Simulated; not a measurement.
Structure: BaH2 (Pnma) from a database of computed structures, at its r2SCAN minimum. The symmetry is Pnma (No. 62, orthorhombic); a = 6.806 Å, b = 4.151 Å, c = 7.857 Å in the conventional setting, 18.50 Å³ an atom. Ba has 9 H at 2.60–3.00 Å; H has 5 Ba at 2.80–3.00 Å; H has 4 Ba at 2.60–2.64 Å.

```yaml
crystal:
  lattice:
    - [6.80600, 0.00000, 0.00000]
    - [0.00000, 4.15111, 0.00000]
    - [0.00000, 0.00000, 7.85668]
  atoms:
    - { symbol: Ba, position: [0.76093, 0.25000, 0.38662] }
    - { symbol: Ba, position: [0.23907, 0.75000, 0.61338] }
    - { symbol: Ba, position: [0.26093, 0.25000, 0.11338] }
    - { symbol: Ba, position: [0.73907, 0.75000, 0.88662] }
    - { symbol: H, position: [0.52824, 0.25000, 0.68076] }
    - { symbol: H, position: [0.47176, 0.75000, 0.31924] }
    - { symbol: H, position: [0.02824, 0.25000, 0.81924] }
    - { symbol: H, position: [0.97176, 0.75000, 0.18076] }
    - { symbol: H, position: [0.35435, 0.75000, 0.92908] }
    - { symbol: H, position: [0.64565, 0.25000, 0.07092] }
    - { symbol: H, position: [0.85435, 0.75000, 0.57092] }
    - { symbol: H, position: [0.14565, 0.25000, 0.42908] }
```

3 runs of a PAW code on this cell differ in the functional (and in the settings that go with it). Levels are in eV from each run's valence top; v1 is the last filled band, c1 the first empty one.

Run A, mean stress 0.0 GPa (compression positive):
```tsv
point	v5	v3	v1	c1	c2	c3
Γ	-0.91	-0.56	-0.02	4.06	4.45	4.60
X	-1.28	-0.58	-0.07	3.84	3.84	4.37
S	-1.15	-0.72	-0.72	3.70	3.70	3.70
Y	-1.13	-0.84	-0.83	3.86	3.86	4.13
```

Run B, mean stress -0.1 GPa (compression positive):
```tsv
point	v5	v3	v1	c1	c2	c3
Γ	-1.06	-0.65	0.00	5.37	5.74	5.97
X	-1.40	-0.62	-0.10	5.16	5.16	5.71
S	-1.26	-0.81	-0.81	4.97	4.97	4.97
Y	-1.22	-0.93	-0.92	5.16	5.16	5.39
```

Run C, mean stress -0.1 GPa (compression positive):
```tsv
point	v5	v3	v1	c1	c2	c3
Γ	-1.03	-0.63	0.00	4.65	5.01	5.24
X	-1.36	-0.61	-0.09	4.43	4.43	4.98
S	-1.23	-0.79	-0.79	4.26	4.26	4.26
Y	-1.20	-0.91	-0.90	4.44	4.44	4.68
```

**Question.** Match the runs to r2SCAN, HSE06, PBE0.

**Answer.** A is r2SCAN, B is PBE0, C is HSE06. In order of the gap: r2SCAN 3.29, HSE06 3.83, PBE0 4.54 eV.

Spin-unpolarised throughout; all numbers are computed.

Spin-orbit coupling is left out.

The program warns that its thresholds are loose for a hybrid's stress.

The meshes of the hybrids are coarse, so their gaps aren't converged to the digits shown.

Wall time of the runs with 12 atoms in the input: PBE band structure, 5.5 s; r2SCAN single point, 7.3 s; PBE relaxation, 14 s; r2SCAN relaxation, 16 s; PBE0 single point, 29 s; HSE06 single point, 31 s. They ran on one NVIDIA H100 GPU, with 2 threads of AMD EPYC 7R13 (Zen 3). The times give a sense of scale, and aren't a controlled comparison. The hosts were shared, so the times are rough. The program was a development build.
